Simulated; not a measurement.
# HfZrC2 (P4/mmm): exact exchange against the cheap answer (a further series), part 2 of 3

How far do hybrid functionals move HfZrC2 (P4/mmm) from its cheap description, and at what price?

DFT at several levels, plane waves, PAW. The steps go on from the part before.

## 3. CAM-B3LYP

Contents of input.yaml:

```yaml
crystal:
  lattice:
    - [3.306298817, 0.0, 0.0]
    - [0.0, 3.306298817, 0.0]
    - [0.0, 0.0, 4.6678935017]
  atoms:
    - { symbol: C, position: [0.0, 0.0, 0.5] }
    - { symbol: C, position: [0.5, 0.5, 0.0] }
    - { symbol: Hf, position: [0.0, 0.0, 0.0] }
    - { symbol: Zr, position: [0.5, 0.5, 0.5] }
basis:
  ecutwfc: 420
  ecutrho_ratio: 4
kpoints:
  mp_grid: { grid: [6, 6, 4] }
hamiltonian:
  xc: cam_b3lyp
scf:
  occupations: { method: gaussian, width: 0.05 }
  n_extra_bands: 12
output:
  forces: true
  stress: true
  eigenvalues: true
  populations: true
  dos: { projected: true, de: 0.02 }
```

Command:

```console
$ dft run input.yaml --threads 4 --pin off --max-ram 8192MiB --backend cpu --events-out ev --progress --plain --runs-dir out
```

The log of the run:

```text
Warning: output.stress: scf.convergence.dr2_threshold = 1e-7 eV (the SCF's general default) is looser than the 4e-10 eV advised for a printed stress (1e-10 eV for each atom of the cell: 4). What an SCF threshold leaves in a stress goes as its square root, and in the free energy as the threshold itself, and one threshold admits the most on a small cell: of the crystals measured, under no hybrid functional and no lock of the moments, on runs that ended without the residual-converged pass, on stresses that held no estimate of that error, the worst erred by over 100 MPa in a component at 1e-7 eV an atom and by under 5 at 1e-10. Set scf.convergence.dr2_threshold to 4e-10 eV or tighter. The threshold is an SCF's pass mark: one that does not reach it within its budget of iterations ends unconverged, or closes short of it on a stop that the run arms, and scf.convergence.dr2_threshold's page says what that costs each kind of run
Warning: output.stress: scf.exx.energy_threshold = 1e-6 eV is looser than the 4e-8 eV advised for a stress under a hybrid functional (1e-8 eV for each atom of the cell: 4). Every SCF of the exchange loop can meet its threshold on dr2 while the loop round them stops early: no threshold on dr2 bounds what that leaves in the stress. Set scf.exx.energy_threshold to 4e-8 eV or tighter. The threshold is the loop's pass mark: a loop that does not reach it within its budget of cycles ends unconverged, and scf.exx.energy_threshold's page has the law
Warning: RAYON_NUM_THREADS=4 ignored (pool sized by the plan → 4); use --threads N
scf.n_extra_bands = 12 over 23 filled bands (N_el = 46.0): the run solves 35 bands
Engine: dft, aarch64-unknown-linux-gnu
Pseudopotentials: kind: paw
Pseudopotential: C, paw, valence charge 4, recommended cutoff 420 eV (normal), C.paw
Pseudopotential: Hf, paw, valence charge 26, recommended cutoff 420 eV (normal), Hf.paw
Pseudopotential: Zr, paw, valence charge 12, recommended cutoff 420 eV (normal), Zr.paw
Functional definition: CAM-B3LYP
  parameter alpha = 0.19
  parameter beta = 0.46
  parameter omega = 0.33/bohr
  parameter ac = 0.81
  exchange = (1 - alpha - beta)*b88_x + beta*b88_x_sr(omega) + alpha*exact_x + beta*exact_x_lr(omega)
  correlation = (1 - ac)*vwn5_c + ac*lyp_c
Crystal: 4 atoms, lattice volume = 51.028 Å³
Basis set: ecut = 420 eV, 1015 PW (Γ), exchange–correlation on 48×48×64 points (8 copies of the dense FFT grid, shifted against one another)
Bands: 35, of which v1, the nominal top of the filled ones, is band 23 counted from 1 (22 counted from 0)
Symmetry: 16 space group operations
Space group: P4/mmm (ITA 123), of the structure as read, at distance tolerance 3.7e-5 Å
k-points: 30 of 144
Non-local potential: C, projectors of the file, l = 0: 2, l = 1: 2, l = 2: 1
Non-local potential: Hf, projectors of the file, l = 0: 3, l = 1: 2, l = 2: 2, l = 3: 3
Non-local potential: Zr, projectors of the file, l = 0: 3, l = 1: 2, l = 2: 2, l = 3: 2
PAW form: soft (Blöchl's): semilocal exchange-correlation on the pseudo side does not see the compensation charge
PAW frozen core: C, regenerated for the run's functional, and the local potential with it (the file was generated under x = pbe(κ = 0.804, μ = 0.2195149727645171), c = pbe(β = 0.06672455060314922))
PAW frozen core: Hf, regenerated for the run's functional, and the local potential with it (the file was generated under x = pbe(κ = 0.804, μ = 0.2195149727645171), c = pbe(β = 0.06672455060314922))
PAW frozen core: Zr, regenerated for the run's functional, and the local potential with it (the file was generated under x = pbe(κ = 0.804, μ = 0.2195149727645171), c = pbe(β = 0.06672455060314922))
PAW one-centre angular grid: C, 110 points (default); XC on 64 Gauss nodes
PAW one-centre angular grid: Hf, 590 points (default); XC on 64 Gauss nodes
PAW one-centre angular grid: Zr, 590 points (default); XC on 64 Gauss nodes
Initial density: superposition of atomic densities (neutral atoms: chi_scale 0, normalization atom), corrected by the library's trained network
Initial wavefunctions: pseudopotential atomic-orbital guess
Functional: x = b88, c = 0.19 vwn5 + 0.81 lyp, warm-up for x = b88 + 0.19 (exact − b88) at short range (ω = 0.6236096211265042 Å⁻¹) + 0.65 (exact − b88) at long range (ω = 0.6236096211265042 Å⁻¹), c = 0.19 vwn5 + 0.81 lyp
SCF iter   1: F=—  HF=-20477.738363 eV  |F-HF|=—  |Δ(HF+E_count)|=         —  Δρ=2.43e-2  dr2=3.70e-1  ethr=1.77e-3  ⟨swp⟩=6.0  Hψ=4119  notcnv=0
preconditioner: auto → none  [insulator: Δε(μ)=0.093 eV  Ē_g=19.768 eV  σ=0.050 eV  W_gap=0.66  n_scr=14 (ndim 8)  ℏωp=33.7 eV  f_vac=0.000  D(μ)=0.57/eV (n_scr^D=2)]
SCF iter   2: F=—  HF=-20477.661917 eV  |F-HF|=—  |Δ(HF+E_count)|=   7.64e-2  Δρ=9.04e-3  dr2=5.68e-2  ethr=8.04e-4  ⟨swp⟩=2.7  Hψ=2141  notcnv=0  defer=2
iter 3 solved again at ethr=1.29e-6 eV; its pass at ethr=1.23e-4 eV (dr2=5.95e-4 eV) is discarded
SCF iter   3: F=—  HF=-20477.650255 eV  |F-HF|=—  |Δ(HF+E_count)|=   1.17e-2  Δρ=1.23e-3  dr2=6.07e-4  ethr=1.29e-6  ⟨swp⟩=3.1  Hψ=4288  notcnv=0  defer=2
SCF iter   4: F=—  HF=-20477.649813 eV  |F-HF|=—  |Δ(HF+E_count)|=   4.42e-4  Δρ=5.86e-4  dr2=1.90e-4  ethr=1.29e-6  ⟨swp⟩=4.1  Hψ=2323  notcnv=0  defer=1
SCF iter   5: F=—  HF=-20477.649789 eV  |F-HF|=—  |Δ(HF+E_count)|=   2.42e-5  Δρ=1.87e-4  dr2=1.75e-5  ethr=4.12e-7  ⟨swp⟩=3.0  Hψ=2070  notcnv=0
SCF iter   6: F=—  HF=-20477.649792 eV  |F-HF|=—  |Δ(HF+E_count)|=   3.48e-6  Δρ=3.64e-5  dr2=5.50e-7  ethr=3.80e-8  ⟨swp⟩=3.0  Hψ=1929  notcnv=0
SCF iter   7: F=—  HF=-20477.649793 eV  |F-HF|=—  |Δ(HF+E_count)|=   1.95e-7  Δρ=3.94e-6  dr2=5.45e-9  ethr=1.20e-9  ⟨swp⟩=4.0  Hψ=2491  notcnv=0
SCF iter   8: F=-20477.649793 eV  HF=-20477.649793 eV  |F-HF|=2.91e-11  |Δ(HF+E_count)|=   2.64e-9  Δρ=3.80e-7  dr2=6.09e-11  ethr=1.19e-11  ⟨swp⟩=3.5  Hψ=2177  notcnv=0
SCF 1 converged in 8 iterations: F = -20477.649793 eV  dr2 = 6.09e-11
Initial density: handed on by an earlier stage of this run
Initial wavefunctions: those handed on with the density
Functional: x = b88 + 0.19 (exact − b88) at short range (ω = 0.6236096211265042 Å⁻¹) + 0.65 (exact − b88) at long range (ω = 0.6236096211265042 Å⁻¹), c = 0.19 vwn5 + 0.81 lyp
Exchange kernel: α = 0.1900 at short range, 0.6500 at long range (ω = 0.6236 Å⁻¹), several ranges, Wigner–Seitz truncation, v(0) = 8362.9266 eV·Å³, q-mesh 6×6×4, nearest image of the exchange supercell L = 18.67 Å, pair-density grid 20×20×25, without the augmentation charges, whose exchange is taken in its separable form by FFT convolution over the k-point mesh (sized by the pseudopotential files, none under that of scf.exx.ecutfock_ratio: 2, 24×24×32 at the most), smooth part of the exact exchange by density-matrix convolution
Frozen-core exchange: fock
iter 1 solved again at ethr=1.56e-4 eV; its pass at ethr=1.00e-1 eV (dr2=7.17e-2 eV) is discarded
[... 1 line left out ...]
preconditioner: auto → none  [insulator: Δε(μ)=0.274 eV  Ē_g=23.355 eV  σ=0.050 eV  W_gap=0.66  n_scr=14 (ndim 8)  ℏωp=31.2 eV  f_vac=0.000  D(μ)=0.53/eV (n_scr^D=2)]
[... 6 lines left out ...]
SCF 2 converged in 7 iterations: F = -20453.625852 eV  dr2 = 5.57e-8
hybrid outer 1: dexx = +6.138e-2 eV, tail = 7.27e-2 eV
Exchange kernel: α = 0.1900 at short range, 0.6500 at long range (ω = 0.6236 Å⁻¹), several ranges, Wigner–Seitz truncation, v(0) = 8362.9266 eV·Å³, q-mesh 6×6×4, nearest image of the exchange supercell L = 18.67 Å, pair-density grid 20×20×25, without the augmentation charges, whose exchange is taken in its separable form by FFT convolution over the k-point mesh (sized by the pseudopotential files, none under that of scf.exx.ecutfock_ratio: 2, 24×24×32 at the most), smooth part of the exact exchange by density-matrix convolution
Frozen-core exchange: fock
[... 1 line left out ...]
preconditioner: auto → none  [insulator: Δε(μ)=0.080 eV  Ē_g=23.241 eV  σ=0.050 eV  W_gap=0.73  n_scr=14 (ndim 8)  ℏωp=31.2 eV  f_vac=0.000  D(μ)=0.23/eV (n_scr^D=0)]
[... 6 lines left out ...]
SCF 3 converged in 7 iterations: F = -20453.706853 eV  dr2 = 4.42e-9
  Residual-converged pass: ⟨swp⟩=3.0  Hψ=1976  notcnv=0  max |occ|·‖R‖ = 2.4e-6 eV (tolerance 2.4e-6 eV)  dr2=4.43e-9  dr2_onsite=1.17e-9  max |Δocc| = 9.2e-11
hybrid outer 2: dexx = +1.341e-2 eV, tail = 1.65e-1 eV, Δε = 2.55e-1 eV (about 6.78e-1 eV left of the loop's levels)
Exchange kernel: α = 0.1900 at short range, 0.6500 at long range (ω = 0.6236 Å⁻¹), several ranges, Wigner–Seitz truncation, v(0) = 8362.9266 eV·Å³, q-mesh 6×6×4, nearest image of the exchange supercell L = 18.67 Å, pair-density grid 20×20×25, without the augmentation charges, whose exchange is taken in its separable form by FFT convolution over the k-point mesh (sized by the pseudopotential files, none under that of scf.exx.ecutfock_ratio: 2, 24×24×32 at the most), smooth part of the exact exchange by density-matrix convolution
Frozen-core exchange: fock
[... 1 line left out ...]
preconditioner: auto → none  [insulator: Δε(μ)=0.429 eV  Ē_g=23.244 eV  σ=0.050 eV  W_gap=1.00  n_scr=14 (ndim 8)  ℏωp=31.2 eV  f_vac=0.000  D(μ)=0.00/eV (n_scr^D=0)]
[... 5 lines left out ...]
SCF 4 converged in 6 iterations: F = -20453.730576 eV  dr2 = 1.37e-9
  Residual-converged pass: ⟨swp⟩=2.9  Hψ=1886  notcnv=0  max |occ|·‖R‖ = 2.4e-6 eV (tolerance 2.4e-6 eV)  dr2=1.37e-9  dr2_onsite=4.53e-10  max |Δocc| = 1.4e-18
hybrid outer 3: dexx = +3.829e-3 eV, tail = 6.33e-3 eV, Δε = 6.44e-1 eV (about 2.33e-1 eV left of the loop's levels), ΔF = 2.21e-29 eV/Å (tail 7.12e-29)
Exchange kernel: α = 0.1900 at short range, 0.6500 at long range (ω = 0.6236 Å⁻¹), several ranges, Wigner–Seitz truncation, v(0) = 8362.9266 eV·Å³, q-mesh 6×6×4, nearest image of the exchange supercell L = 18.67 Å, pair-density grid 20×20×25, without the augmentation charges, whose exchange is taken in its separable form by FFT convolution over the k-point mesh (sized by the pseudopotential files, none under that of scf.exx.ecutfock_ratio: 2, 24×24×32 at the most), smooth part of the exact exchange by density-matrix convolution
Frozen-core exchange: fock
[... 1 line left out ...]
preconditioner: auto → none  [insulator: Δε(μ)=0.422 eV  Ē_g=23.250 eV  σ=0.050 eV  W_gap=1.00  n_scr=14 (ndim 8)  ℏωp=31.2 eV  f_vac=0.000  D(μ)=0.00/eV (n_scr^D=0)]
[... 3 lines left out ...]
SCF 5 stopped early in 4 iterations: F = -20453.735031 eV  dr2 = 1.20e-5
hybrid outer 4: dexx = +2.913e-4 eV, tail = 3.84e-4 eV, Δε = 3.00e-1 eV (about 9.81e-2 eV left of the loop's levels)
Exchange kernel: α = 0.1900 at short range, 0.6500 at long range (ω = 0.6236 Å⁻¹), several ranges, Wigner–Seitz truncation, v(0) = 8362.9266 eV·Å³, q-mesh 6×6×4, nearest image of the exchange supercell L = 18.67 Å, pair-density grid 20×20×25, without the augmentation charges, whose exchange is taken in its separable form by FFT convolution over the k-point mesh (sized by the pseudopotential files, none under that of scf.exx.ecutfock_ratio: 2, 24×24×32 at the most), smooth part of the exact exchange by density-matrix convolution
Frozen-core exchange: fock
[... 1 line left out ...]
preconditioner: auto → none  [insulator: Δε(μ)=0.420 eV  Ē_g=23.249 eV  σ=0.050 eV  W_gap=1.00  n_scr=14 (ndim 8)  ℏωp=31.2 eV  f_vac=0.000  D(μ)=0.00/eV (n_scr^D=0)]
[... 10 lines left out ...]
SCF 6 converged in 10 iterations: F = -20453.735072 eV  dr2 = 7.98e-9
  Residual-converged pass: ⟨swp⟩=3.0  Hψ=1849  notcnv=0  max |occ|·‖R‖ = 2.4e-6 eV (tolerance 2.4e-6 eV)  dr2=7.98e-9  dr2_onsite=1.74e-10  max |Δocc| = 8.1e-17
hybrid outer 5: dexx = +2.051e-5 eV, tail = 5.82e-7 eV, Δε = 9.33e-3 eV (about 1.96e-3 eV left of the loop's levels)
Exchange kernel: α = 0.1900 at short range, 0.6500 at long range (ω = 0.6236 Å⁻¹), several ranges, Wigner–Seitz truncation, v(0) = 8362.9266 eV·Å³, q-mesh 6×6×4, nearest image of the exchange supercell L = 18.67 Å, pair-density grid 20×20×25, without the augmentation charges, whose exchange is taken in its separable form by FFT convolution over the k-point mesh (sized by the pseudopotential files, none under that of scf.exx.ecutfock_ratio: 2, 24×24×32 at the most), smooth part of the exact exchange by density-matrix convolution
Frozen-core exchange: fock
[... 1 line left out ...]
preconditioner: auto → none  [insulator: Δε(μ)=0.423 eV  Ē_g=23.252 eV  σ=0.050 eV  W_gap=1.00  n_scr=14 (ndim 8)  ℏωp=31.2 eV  f_vac=0.000  D(μ)=0.00/eV (n_scr^D=0)]
[... 1 line left out ...]
SCF 7 converged in 2 iterations: F = -20453.735072 eV  dr2 = 2.35e-9
  Residual-converged pass: ⟨swp⟩=3.0  Hψ=1878  notcnv=0  max |occ|·‖R‖ = 2.4e-6 eV (tolerance 2.4e-6 eV)  dr2=2.36e-9  dr2_onsite=2.58e-11  max |Δocc| = 1.3e-17
hybrid outer 6: dexx = +1.414e-8 eV, tail = 5.21e-9 eV, Δε = 2.26e-4 eV (about 1.23e-4 eV left of the loop's levels), ΔF = 1.56e-29 eV/Å (tail 8.62e-30)
Exchange kernel: α = 0.1900 at short range, 0.6500 at long range (ω = 0.6236 Å⁻¹), several ranges, Wigner–Seitz truncation, v(0) = 8362.9266 eV·Å³, q-mesh 6×6×4, nearest image of the exchange supercell L = 18.67 Å, pair-density grid 20×20×25, without the augmentation charges, whose exchange is taken in its separable form by FFT convolution over the k-point mesh (sized by the pseudopotential files, none under that of scf.exx.ecutfock_ratio: 2, 24×24×32 at the most), smooth part of the exact exchange by density-matrix convolution
Frozen-core exchange: fock
[... 2 lines left out ...]
preconditioner: auto → none  [insulator: Δε(μ)=0.538 eV  Ē_g=26.063 eV  σ=0.050 eV  W_gap=0.50  n_scr=14 (ndim 8)  ℏωp=33.7 eV  f_vac=0.000  D(μ)=0.31/eV (n_scr^D=0)]
[... 9 lines left out ...]
SCF iter  10: F=—  HF=-20453.741528 eV  |F-HF|=—  |Δ(HF+E_count)|=   1.40e-5  Δρ=4.45e-5  dr2=2.67e-6  ethr=1.31e-12 (applied; sched 1.00e-12)  ⟨swp⟩=5.9  Hψ=3411  notcnv=0
SCF iter  11: F=—  HF=-20453.741528 eV  |F-HF|=—  |Δ(HF+E_count)|=   2.94e-7  Δρ=2.46e-6  dr2=1.35e-6  ethr=1.22e-12 (applied; sched 1.00e-12)  ⟨swp⟩=5.2  Hψ=3205  notcnv=0
SCF iter  12: F=—  HF=-20453.741528 eV  |F-HF|=—  |Δ(HF+E_count)|=  7.09e-10  Δρ=2.72e-7  dr2=1.33e-6  ethr=1.00e-12  ⟨swp⟩=3.1  Hψ=2070  notcnv=0
Mixer restart at iter 12: flushing history
SCF iter  13: F=—  HF=-20453.741531 eV  |F-HF|=—  |Δ(HF+E_count)|=   3.26e-6  Δρ=2.30e-5  dr2=8.04e-7  ethr=1.18e-12 (applied; sched 1.00e-12)  ⟨swp⟩=5.2  Hψ=3054  notcnv=0
SCF iter  14: F=—  HF=-20453.741532 eV  |F-HF|=—  |Δ(HF+E_count)|=   9.52e-7  Δρ=1.58e-5  dr2=2.33e-7  ethr=1.24e-12 (applied; sched 1.00e-12)  ⟨swp⟩=5.8  Hψ=3314  notcnv=0
SCF iter  15: F=—  HF=-20453.741533 eV  |F-HF|=—  |Δ(HF+E_count)|=   3.69e-7  Δρ=1.54e-5  dr2=3.33e-7  ethr=1.21e-12 (applied; sched 1.00e-12)  ⟨swp⟩=5.0  Hψ=3191  notcnv=0
SCF iter  16: F=-20453.741533 eV  HF=-20453.741533 eV  |F-HF|=2.89e-9  |Δ(HF+E_count)|=   1.50e-7  Δρ=2.03e-6  dr2=9.29e-9  ethr=1.21e-12 (applied; sched 1.00e-12)  ⟨swp⟩=5.3  Hψ=3215  notcnv=0
SCF 8 converged in 16 iterations: F = -20453.741533 eV  dr2 = 9.29e-9
hybrid outer 1: dexx = +1.988e-4 eV, tail = 6.88e-7 eV
Exchange kernel: α = 0.1900 at short range, 0.6500 at long range (ω = 0.6236 Å⁻¹), several ranges, Wigner–Seitz truncation, v(0) = 8362.9266 eV·Å³, q-mesh 6×6×4, nearest image of the exchange supercell L = 18.67 Å, pair-density grid 20×20×25, without the augmentation charges, whose exchange is taken in its separable form by FFT convolution over the k-point mesh (sized by the pseudopotential files, none under that of scf.exx.ecutfock_ratio: 2, 24×24×32 at the most), smooth part of the exact exchange by density-matrix convolution
Frozen-core exchange: fock
SCF iter   1: F=—  HF=-20453.741534 eV  |F-HF|=—  |Δ(HF+E_count)|=         —  Δρ=3.28e-6  dr2=1.74e-8  ethr=7.48e-9  ⟨swp⟩=3.5  Hψ=2204  notcnv=0
preconditioner: auto → none  [insulator: Δε(μ)=0.533 eV  Ē_g=26.059 eV  σ=0.050 eV  W_gap=0.50  n_scr=14 (ndim 8)  ℏωp=33.7 eV  f_vac=0.000  D(μ)=0.31/eV (n_scr^D=0)]
SCF iter   2: F=-20453.741534 eV  HF=-20453.741534 eV  |F-HF|=1.19e-9  |Δ(HF+E_count)|=   2.91e-8  Δρ=2.08e-6  dr2=6.82e-9  ethr=1.17e-11  ⟨swp⟩=4.4  Hψ=2390  notcnv=0  defer=1
SCF 9 converged in 2 iterations: F = -20453.741534 eV  dr2 = 6.82e-9
  Residual-converged pass: ⟨swp⟩=2.4  Hψ=1752  notcnv=0  max |occ|·‖R‖ = 2.3e-6 eV (tolerance 2.4e-6 eV)  dr2=6.83e-9  dr2_onsite=7.08e-11  max |Δocc| = 3.2e-13
hybrid outer 2: dexx = +4.725e-8 eV, tail = 1.50e-8 eV, Δε = 4.26e-4 eV (about 1.66e-4 eV left of the loop's levels)
hybrid SCF converged: 2 outer / 18 inner (+0 warm-up), last move |dexx| = 4.72e-8 eV, tail = 1.50e-8 eV
Stability not checked: this state was not tested for a lower state beside it, because the functional holds exact exchange (a hybrid, or Hartree-Fock), whose exchange loop this test does not read (fock_operator; see scf.lower_state_search)
Free energy (F): -20453.741534 eV
Frozen-core exchange: fock
Harris-Foulkes:  -20453.741534 eV  (|F-HF|=1.19e-9)
Internal energy: -20453.741142 eV  (E = F + TS)
E sigma→0 (E₀):  -20453.741338 eV
Entropy (-TS):   -0.000392 eV (-0.098 meV/atom)
Fermi energy:    16.847661 eV
--- Per-component energies (eV) ---
  E_band       = -154.914711
  E_kinetic    = 933.142528
  E_local      = -6270.011984  (includes V_loc(G=0)·N_el)
  E_nonlocal   = -1129.478399
  E_hartree    = 2859.964883
  E_xc         = -382.474647
  E_vxc        = -403.553305  (∫ρ·V_xc dr)
  E_exx        = -235.579298  (= α·E_x^exact, valence–valence)
  E_paw        = -10053.074746  (= ΣΔE_a)
  E_vpaw       = 1466.214314  (= ΣTr[D̂ρ^β])
  E_aug_tail   = 0.000039  (compensation charges beyond the density's cutoff)
  E_ewald      = -6177.388548
  E_core_change = 1.159029  (= ΣΔE_core)
  E_smearing   = -0.000392  (= −TS)
  E_closure    = -0.000000  (closes the sum)
  Σ components = -20453.741534   (vs F -20453.741534, Δ=3.64e-12)
--- Forces (eV/Å), atoms counted from 1 ---
  atom   1  C      0.00000000     0.00000000     0.00000000
  atom   2  C      0.00000000     0.00000000     0.00000000
  atom   3  Hf     0.00000000     0.00000000     0.00000000
  atom   4  Zr     0.00000000    -0.00000000     0.00000000
  max |Σ_I F_I| component: 3.00e-29 eV/Å
--- Stress (GPa, compression-positive) ---
        0.923134       0.000000       0.000000
        0.000000       0.923134       0.000000
        0.000000       0.000000       2.109303
  P = ⅓ Tr σ = 1.3185 GPa (13.185 kbar)
--- Band table (eV; the first three rows and the last of 30) ---
  k-point 0: bands = ["-49.0349", "-36.1531", "-16.5578", "-16.2974", "-16.2974", "-12.9499", "-12.6852", "-12.6852", "1.2489", "1.2536", "1.2536", "1.2596", "1.2824", "1.2869", "1.2869", "1.9938", "3.8009", "12.9855", "15.4147", "16.2559", "16.2559", "18.7674", "18.9469", "18.9469", "20.6811", "20.6811", "20.6924", "22.2839", "22.3885", "24.5297", "26.3754", "26.3754", "27.2346", "28.9440", "29.9230"]
  k-point 1: bands = ["-49.0348", "-36.1532", "-16.5395", "-16.2941", "-16.2941", "-12.9923", "-12.6876", "-12.6876", "1.2458", "1.2484", "1.2537", "1.2537", "1.2820", "1.2872", "1.2872", "2.5489", "3.9736", "12.0603", "14.5648", "15.9979", "16.0053", "16.0053", "17.6917", "17.6917", "19.9196", "22.5518", "22.6225", "22.6225", "24.1963", "25.0363", "26.3497", "26.3497", "28.2454", "29.0242", "31.6203"]
  k-point 2: bands = ["-49.0351", "-36.1540", "-16.5242", "-16.2894", "-16.2894", "-13.0384", "-12.6891", "-12.6891", "1.2350", "1.2476", "1.2537", "1.2537", "1.2816", "1.2878", "1.2878", "3.4781", "3.8329", "11.7720", "11.9266", "15.8688", "15.8688", "16.0809", "16.0809", "18.1444", "18.4402", "22.9863", "23.6938", "24.8889", "24.8889", "25.3622", "25.3622", "26.7975", "26.9145", "32.1748", "32.3778"]
  k-point 29: bands = ["-49.0066", "-36.0738", "-16.6507", "-16.6507", "-16.4308", "-13.1659", "-13.1659", "-12.9010", "1.2565", "1.2571", "1.2576", "1.2576", "1.2762", "1.2815", "1.2815", "4.6326", "4.7213", "12.5063", "12.7377", "12.7377", "12.8865", "13.1464", "13.1464", "23.2102", "23.2102", "23.4747", "23.4747", "25.9166", "26.8606", "26.9011", "27.1899", "27.3322", "28.2574", "33.8714", "34.4238"]
--- Löwdin populations: 4 sites ---
  site symbol       q [e]
     0      C      4.8938
     1      C      4.8941
     2     Hf     25.0734
     3     Zr     11.0330
  spilling = 0.002297 (of n_electrons = 46.000000)
```

It took 79 s on 4 threads of Arm Neoverse V1, shared host; peak memory 2.2 GiB.

This gives: volume 12.757 Å³/atom, pressure 1.32 GPa, a metal on this mesh.

States per cell in windows of 1 eV (zero at the Fermi level), total and by projection:

```tsv
from	to	total	C 2p	Zr 4d	Hf 5d
-7	-6	0.84	0.41	0.14	0.15
-6	-5	1.73	0.94	0.26	0.28
-5	-4	1.67	0.99	0.30	0.22
-4	-3	4.50	2.55	0.87	0.89
-3	-2	2.04	1.18	0.39	0.39
-2	-1	0.92	0.58	0.16	0.14
-1	0	0.16	0.11	0.02	0.02
0	1	0.06	0.04	0.01	0.01
1	2	0.10	0.05	0.03	0.02
2	3	0.31	0.11	0.10	0.09
3	4	0.59	0.15	0.23	0.19
4	5	0.97	0.19	0.41	0.33
5	6	1.38	0.23	0.64	0.43
```

(Continued in part 3 of 3.)
